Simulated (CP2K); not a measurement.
# HfS2 (P-3m1) in CP2K: a series of runs

The runs below take HfS2 through single point, with PBE, LDA.

Program: CP2K 2026.2. These are calculated values, not measurements. Logs are shortened: lines on timing, memory, paths and dates and some standing lists are left out, and cuts for length are marked.

## 1. Starting point

The structure is trigonal, space group P-3m1 (No. 164). The conventional cell has a = 3.640 Å, b = 3.640 Å, c = 6.056 Å, α = 90.00°, β = 90.00°, γ = 120.00°. Around Hf (site symmetry -3m) lie 6 S at 2.54 Å. S (site symmetry 3m) is surrounded by 3 Hf at 2.54 Å.

The cell is a database's computed one.

## 2. Single point, PBE

File hfs2_scf.inp:

```
&GLOBAL
  PROJECT hfs2_scf
  RUN_TYPE ENERGY_FORCE
  PRINT_LEVEL LOW
&END GLOBAL
&FORCE_EVAL
  METHOD QS
  STRESS_TENSOR ANALYTICAL
  &DFT
    BASIS_SET_FILE_NAME BASIS_MOLOPT_UZH
    POTENTIAL_FILE_NAME POTENTIAL_UZH
    &MGRID
      CUTOFF 675
      REL_CUTOFF 60
      NGRIDS 5
    &END MGRID
    &QS
      METHOD GPW
      EPS_DEFAULT 1.0E-9
    &END QS
    &KPOINTS
      SCHEME MONKHORST-PACK 8 8 5
      GAMMA_CENTERED T
      SYMMETRY T
      SYMMETRY_BACKEND SPGLIB
    &END KPOINTS
    &SCF
      SCF_GUESS ATOMIC
      EPS_SCF 1.0E-6
      MAX_SCF 100
      ADDED_MOS 15
      CHOLESKY OFF
      EPS_EIGVAL 1.0E-7
      &DIAGONALIZATION ON
        ALGORITHM STANDARD
      &END DIAGONALIZATION
      &MIXING ON
        METHOD BROYDEN_MIXING
        ALPHA 0.4
        BETA 1.5
        NBUFFER 8
      &END MIXING
      &SMEAR ON
        METHOD FERMI_DIRAC
        ELECTRONIC_TEMPERATURE 580.23
      &END SMEAR
    &END SCF
    &XC
      &XC_FUNCTIONAL
        &GGA_X_PBE
        &END GGA_X_PBE
        &GGA_C_PBE
        &END GGA_C_PBE
      &END XC_FUNCTIONAL
    &END XC
    &PRINT
      &KPOINTS ON
      &END KPOINTS
      &MULLIKEN ON
      &END MULLIKEN
      &MO ON
        ENERGIES T
        OCCUPATION_NUMBERS T
        &EACH
          QS_SCF 0
        &END EACH
        ADD_LAST NUMERIC
      &END MO
      &E_DENSITY_CUBE ON
        STRIDE 1
      &END E_DENSITY_CUBE
      &V_HARTREE_CUBE ON
        STRIDE 1
      &END V_HARTREE_CUBE
      &ELF_CUBE ON
        STRIDE 1
      &END ELF_CUBE
    &END PRINT
  &END DFT
  &SUBSYS
    &CELL
      A 3.6396641800 0.0000000000 0.0000000000
      B -1.8198320900 3.1520416411 0.0000000000
      C 0.0000000000 0.0000000000 6.0555624700
      PERIODIC XYZ
    &END CELL
    &COORD
      SCALED
      Hf  0.0000000000 0.0000000000 0.0000000000
      S   0.3333333333 0.6666666667 0.2360479500
      S   0.6666666667 0.3333333333 0.7639520500
    &END COORD
    &KIND Hf
      BASIS_SET TZVP-MOLOPT-PBE-GTH-q12
      POTENTIAL GTH-PBE-q12
    &END KIND
    &KIND S
      BASIS_SET TZVP-MOLOPT-PBE-GTH-q6
      POTENTIAL GTH-PBE-q6
    &END KIND
    &PRINT
      &ATOMIC_COORDINATES ON
      &END ATOMIC_COORDINATES
      &CELL ON
      &END CELL
    &END PRINT
  &END SUBSYS
  &PRINT
    &FORCES ON
    &END FORCES
    &STRESS_TENSOR ON
    &END STRESS_TENSOR
  &END PRINT
&END FORCE_EVAL
```

Potentials or basis: POTENTIAL_UZH Hf GTH-PBE-q12, S GTH-PBE-q6; TZVP-MOLOPT-PBE-GTH basis.

On the command line:

```sh
$ OMP_NUM_THREADS=1 cp2k.psmp -i hfs2_scf.inp -o hfs2_scf.out
```

hfs2_scf.out:

```text

 CP2K| version string:                                       CP2K version 2026.2
 CP2K| Input file name                                              hfs2_scf.inp

 GLOBAL| Force Environment number                                              1
 GLOBAL| Basis set file name                                    BASIS_MOLOPT_UZH
 GLOBAL| Potential file name                                       POTENTIAL_UZH
 GLOBAL| MM Potential file name                                     MM_POTENTIAL
 GLOBAL| Coordinate file name                                      __STD_INPUT__
 GLOBAL| Method name                                                        CP2K
 GLOBAL| Project name                                                   hfs2_scf
 GLOBAL| Run type                                                   ENERGY_FORCE
 GLOBAL| FFT library                                                       FFTW3
[... 6 lines left out ...]
 GLOBAL| Total number of message passing processes                             1
 GLOBAL| Number of threads for this process                                    1
 GLOBAL| CPU model name                                                  UNKNOWN

 CELL| Volume [angstrom^3]:                                            69.471672
 CELL| Vector a [angstrom]:       3.640     0.000     0.000   |a| =     3.639664
 CELL| Vector b [angstrom]:      -1.820     3.152     0.000   |b| =     3.639664
 CELL| Vector c [angstrom]:       0.000     0.000     6.056   |c| =     6.055562
 CELL| Angle (b,c), alpha [degree]:                                    90.000000
 CELL| Angle (a,c), beta  [degree]:                                    90.000000
 CELL| Angle (a,b), gamma [degree]:                                   120.000000
 CELL| Numerically orthorhombic:                                              NO
 CELL| Periodicity                                                           XYZ

 CELL_REF| Volume [angstrom^3]:                                        69.471672
 CELL_REF| Vector a [angstrom     3.640     0.000     0.000   |a| =     3.639664
 CELL_REF| Vector b [angstrom    -1.820     3.152     0.000   |b| =     3.639664
 CELL_REF| Vector c [angstrom     0.000     0.000     6.056   |c| =     6.055562
 CELL_REF| Angle (b,c), alpha [degree]:                                90.000000
 CELL_REF| Angle (a,c), beta  [degree]:                                90.000000
 CELL_REF| Angle (a,b), gamma [degree]:                               120.000000
 CELL_REF| Numerically orthorhombic:                                          NO
 CELL_REF| Periodicity                                                       XYZ
[... 10 lines left out ...]

  Total number of            - Atomic kinds:                                   2
                             - Atoms:                                          3
                             - Shell sets:                                     3
                             - Shells:                                        25
                             - Primitive Cartesian functions:                 13
                             - Cartesian basis functions:                     77
                             - Spherical basis functions:                     69

  Maximum angular momentum of- Orbital basis functions:                        3
                             - Local part of the GTH pseudopotential:          2
                             - Non-local part of the GTH pseudopotential:      4

 MODULE QUICKSTEP: ATOMIC COORDINATES IN ANGSTROM

   Atom Kind Element         X             Y             Z       Z(eff)     Mass
      1    1 Hf   72      0.000000      0.000000      0.000000  12.0000 178.4900
      2    2 S    16     -0.000000      2.101361      1.429403   6.0000  32.0650
      3    2 S    16      1.819832      1.050681      4.626159   6.0000  32.0650

 SCF PARAMETERS         Density guess:                                    ATOMIC
                        --------------------------------------------------------
                        max_scf:                                             100
[... 7 lines left out ...]
                        --------------------------------------------------------
                        level_shift [a.u.]:                             0.000000
                        added MOs                                        15    0
                        --------------------------------------------------------
                        Mixing method:                            BROYDEN_MIXING
                                                charge density mixing in g-space
                        --------------------------------------------------------
                        Smear method:                                FERMI_DIRAC
                        Electronic temperature [K]:                        580.2
                        Electronic temperature [a.u.]:                  1.84E-03
                        Accuracy threshold:                             1.00E-10
                        --------------------------------------------------------
                        No outer SCF

 *******************************************************************************
                                    Kpoints
 *******************************************************************************
 BRILLOUIN| K-point scheme                                        Monkhorst-Pack
 BRILLOUIN| K-Point grid                                             8    8    5
 BRILLOUIN| Gamma-centered k-point mesh                                     ON
 BRILLOUIN| K-point symmetry accuracy                               0.100000E-05
 BRILLOUIN| K-Point point group symmetrization                                ON
 BRILLOUIN| Symmetry backend                                             SPGLIB
 BRILLOUIN| Symmetry reduction method                                    SPGLIB
 BRILLOUIN| Wavefunction type                                            COMPLEX
 BRILLOUIN| List of Kpoints [2 Pi/Bohr]                                       40
 BRILLOUIN| Number           Weight            X              Y              Z
 BRILLOUIN|     1           0.03750       -0.37500       -0.37500       -0.40000
 BRILLOUIN|     2           0.03750       -0.37500       -0.37500       -0.20000
 BRILLOUIN|     3           0.01875       -0.37500       -0.37500        0.00000
 BRILLOUIN|     4           0.03750       -0.37500       -0.12500       -0.40000
 BRILLOUIN|     5           0.03750       -0.37500       -0.12500       -0.20000
 BRILLOUIN|     6           0.03750       -0.37500       -0.12500        0.00000
[... 32 lines left out ...]
 BRILLOUIN|    39           0.01875        0.00000        0.50000       -0.20000
 BRILLOUIN|    40           0.00937        0.00000        0.50000        0.00000
 *******************************************************************************

 Extrapolation method: initial_guess

 Number of electrons:                                                         24
 Number of occupied orbitals:                                                 12
 Number of molecular orbitals:                                                27

 Number of orbital functions:                                                 69
 Number of independent orbital functions:                                     69

 SCF WAVEFUNCTION OPTIMIZATION

  Step     Update method      Time    Convergence         Total energy    Change
  ------------------------------------------------------------------------------
     1 NoMix/Diag. 0.40E+00    1.7     2.05971139       -70.1127446446 -7.01E+01
     2 Broy./Diag. 0.40E+00    1.7     0.05169138       -69.7089295450  4.04E-01
     3 Broy./Diag. 0.40E+00    1.7     0.10136593       -69.8591794067 -1.50E-01
     4 Broy./Diag. 0.40E+00    1.7     0.02002332       -69.9593869162 -1.00E-01
     5 Broy./Diag. 0.40E+00    1.7     0.01084196       -69.8969683878  6.24E-02
     6 Broy./Diag. 0.40E+00    1.7     0.00214245       -69.8906351897  6.33E-03
     7 Broy./Diag. 0.40E+00    1.7     0.00338292       -69.8865789471  4.06E-03
     8 Broy./Diag. 0.40E+00    1.7     0.00075725       -69.8908432388 -4.26E-03
     9 Broy./Diag. 0.40E+00    1.7     0.00016415       -69.8935744612 -2.73E-03
    10 Broy./Diag. 0.40E+00    1.7     0.00012342       -69.8947925233 -1.22E-03
    11 Broy./Diag. 0.40E+00    1.7     0.00002980       -69.8949677298 -1.75E-04
    12 Broy./Diag. 0.40E+00    1.7     0.00004603       -69.8947258151  2.42E-04
    13 Broy./Diag. 0.40E+00    1.7     0.00000306       -69.8947091525  1.67E-05
    14 Broy./Diag. 0.40E+00    1.7     0.00000236       -69.8947389842 -2.98E-05
    15 Broy./Diag. 0.40E+00    1.7     0.00000126       -69.8947554465 -1.65E-05
    16 Broy./Diag. 0.40E+00    1.7     0.00000052       -69.8947610803 -5.63E-06

  *** SCF run converged in    16 steps ***

  Electronic density on regular grids:        -23.9999999986        0.0000000014
  Core density on regular grids:               23.9999999733       -0.0000000267
  Total charge density on r-space grids:       -0.0000000253
  Total charge density g-space grids:          -0.0000000253

  Overlap energy of the core charge distribution:               0.00000000065496
  Self energy of the core charge distribution:               -120.74931126575235
  Core Hamiltonian energy:                                     26.02935844568893
  Hartree energy:                                              35.43636066561593
  Exchange-correlation energy:                                -10.61116891781594
  Electronic entropic energy:                                  -0.00000000870500
  Fermi energy:                                                 0.19077698233850

  Total energy:                                               -69.89476108031351
  Total energy (extrapolated to T->0):                        -69.89476107596101

 MO| EIGENVALUES AND OCCUPATION NUMBERS FOR K POINT 1
 MO|
 MO|  Index      Eigenvalue [a.u.]        Eigenvalue [eV]             Occupation
 MO|      1              -2.080007             -56.599863               2.000000
 MO|      2              -0.961372             -26.160276               2.000000
 MO|      3              -0.959502             -26.109366               2.000000
 MO|      4              -0.958240             -26.075040               2.000000
 MO|      5              -0.256339              -6.975329               2.000000
 MO|      6              -0.250223              -6.808911               2.000000
[... 454 lines left out ...]
 MO|     26               0.726655              19.773276               0.000000
 MO|     27               0.735378              20.010654               0.000000
 MO| Sum:                                                              24.000000
 MO| E(Fermi):            0.190777 a.u.          5.191306 eV

 [... the levels of further k-points ...]

 The electron density is written in Cube    file format to the file:

 hfs2_scf-ELECTRON_DENSITY-1_0.cube

 !-----------------------------------------------------------------------------!
                     Mulliken Population Analysis

 #  Atom  Element  Kind  Atomic population                           Net charge
       1     Hf       1         11.135959                              0.864041
       2     S        2          6.432021                             -0.432021
       3     S        2          6.432020                             -0.432020
 # Total charge                             24.000000                  0.000000

 !-----------------------------------------------------------------------------!

               ----- ELF is computed on the real space grid -----

 ELF is written in Cube    file format to the file:

 hfs2_scf-ELF_S1-1_0.cube

 ENERGY| Total FORCE_EVAL ( QS ) energy [hartree]            -69.894760644276161

 FORCES| Atomic forces [hartree/bohr]
 FORCES|   Atom     x               y               z               |f|
 FORCES|      1 -4.53968181E-13  1.75019845E-12  5.09471858E-09   5.09471890E-09
 FORCES|      2 -3.40996445E-10 -1.28911344E-07  2.31635455E-03   2.31635455E-03
 FORCES|      3  3.41497141E-10  1.28909350E-07 -2.31635964E-03   2.31635965E-03
 FORCES| Sum     4.67274555E-14 -2.43322968E-13  4.68727921E-13
 FORCES| Total atomic force                                       5.30184294E-13

 STRESS| Analytical stress tensor [bar]
 STRESS|                        x                   y                   z
 STRESS|      x        5.03606853022E+03   1.18387657323E-03   1.42948718671E-02
 STRESS|      y        1.18387657323E-03   5.03572211535E+03   4.40609098749E-01
 STRESS|      z        1.42948718671E-02   4.40609098749E-01   1.36912244380E+04
 STRESS| 1/3 Trace                                             7.92100502785E+03
 STRESS| Determinant                                           3.47212759555E+11

 STRESS| Eigenvectors and eigenvalues of the analytical stress tensor [bar]
 STRESS|                        1                   2                   3
 STRESS| Eigenvalues   5.03572208888E+03   5.03606853423E+03   1.36912244604E+04
 STRESS|      x          -0.003415129660      0.999994168426      0.000001651609
 STRESS|      y           0.999994167132      0.003415129572      0.000050905087
 STRESS|      z          -0.000050899150     -0.000001825447      0.999999998703
```

Run time: 36 s. Hardware: 1 thread of Arm Neoverse V1, shared host; peak memory 0.42 GiB.

Results:

| Property | Result |
| --- | --- |
| Free energy | -1901.9332 eV |
| Pressure | 0.8 GPa |
| Largest force | 0.119 eV/Å |
| Band gap on the k mesh | 1.27 eV, indirect (least direct gap 1.98 eV) |
| Mulliken charges | Hf +0.86; S -0.43 e |

Forces in eV/Å, atoms in the order of the input:
```
Hf   0.000  0.000  0.000
S    0.000  0.000  0.119
S    0.000  0.000 -0.119
```

Levels at points of the mesh, in eV from the valence-band top:
| k point | band 8 | band 9 | band 10 | band 11 | band 12 | band 13 | band 14 | band 15 | band 16 | band 17 |
| --- | --- | --- | --- | --- | --- | --- | --- | --- | --- | --- |
| (0.00, 0.00, 0.00) | -2.74 | -2.74 | -0.07 | -0.06 | -0.06 | 2.10 | 2.10 | 2.82 | 5.57 | 5.67 |
| (0.00, 0.50, 0.00) | -2.83 | -2.41 | -2.34 | -1.72 | -1.24 | 1.39 | 4.16 | 4.19 | 6.50 | 6.55 |

Caveat: Mulliken charges move with the basis; spin-orbit coupling is left out, which moves the levels of the heavy elements; an odd mesh through Γ misses points on the zone boundary, where band edges often lie; this functional lacks dispersion, which binds the layers, so the pressure and a relaxed spacing across them are unreliable; the basis of atomic orbitals isn't converged, which shifts pressures, moduli and gaps.

## 3. Single point, LDA

Edit hfs2_scf.inp of step 2 so:

```diff
@@ -49,6 +49,6 @@
       &XC_FUNCTIONAL
-        &GGA_X_PBE
-        &END GGA_X_PBE
-        &GGA_C_PBE
-        &END GGA_C_PBE
+        &LDA_X
+        &END LDA_X
+        &LDA_C_PW
+        &END LDA_C_PW
       &END XC_FUNCTIONAL
```

Potentials or basis: POTENTIAL_UZH Hf GTH-PBE-q12, S GTH-PBE-q6; TZVP-MOLOPT-PBE-GTH basis.

On the command line:

```sh
$ OMP_NUM_THREADS=1 cp2k.psmp -i hfs2_scf.inp -o hfs2_scf.out
```

Run time: 34 s. Hardware: 1 thread of Arm Neoverse V1, shared host; peak memory 0.41 GiB.

Results (log left out):

| Item | Value |
| --- | --- |
| Free energy | -1897.5881 eV |
| Pressure | -3.1 GPa |
| Largest force | 0.064 eV/Å |
| Band gap on the k mesh | 1.11 eV, indirect (least direct gap 1.82 eV) |
| Mulliken charges | Hf +0.65; S -0.33 e |

Forces on the atoms (eV/Å):
```
Hf   0.000  0.000  0.000
S    0.000  0.000 -0.064
S    0.000  0.000  0.064
```

Stress tensor (GPa, compression positive):
```
-3.64  0.00  0.00
 0.00 -3.64  0.00
 0.00  0.00 -2.09
```

Levels at points of the mesh, in eV from the valence-band top:
```csv
k point,band 9,band 10,band 11,band 12,band 13,band 14,band 15,band 16
"(0.00, 0.00, 0.00)",-2.79,-0.08,-0.05,-0.05,1.95,1.95,2.64,5.23
"(0.00, 0.50, 0.00)",-2.46,-2.43,-1.79,-1.25,1.24,4.04,4.04,6.30
```

Caveat: Mulliken charges move with the basis; the potentials were made for another functional, which shifts forces and pressure; spin-orbit coupling is left out, which moves the levels of the heavy elements; an odd mesh through Γ misses points on the zone boundary, where band edges often lie; the basis of atomic orbitals isn't converged, which shifts pressures, moduli and gaps.

## 4. Against experiment

Step 2. The gap isn't set beside the measured one, since this odd mesh misses points on the zone boundary.

Step 3. The gap isn't set beside the measured one, since this odd mesh misses points on the zone boundary.
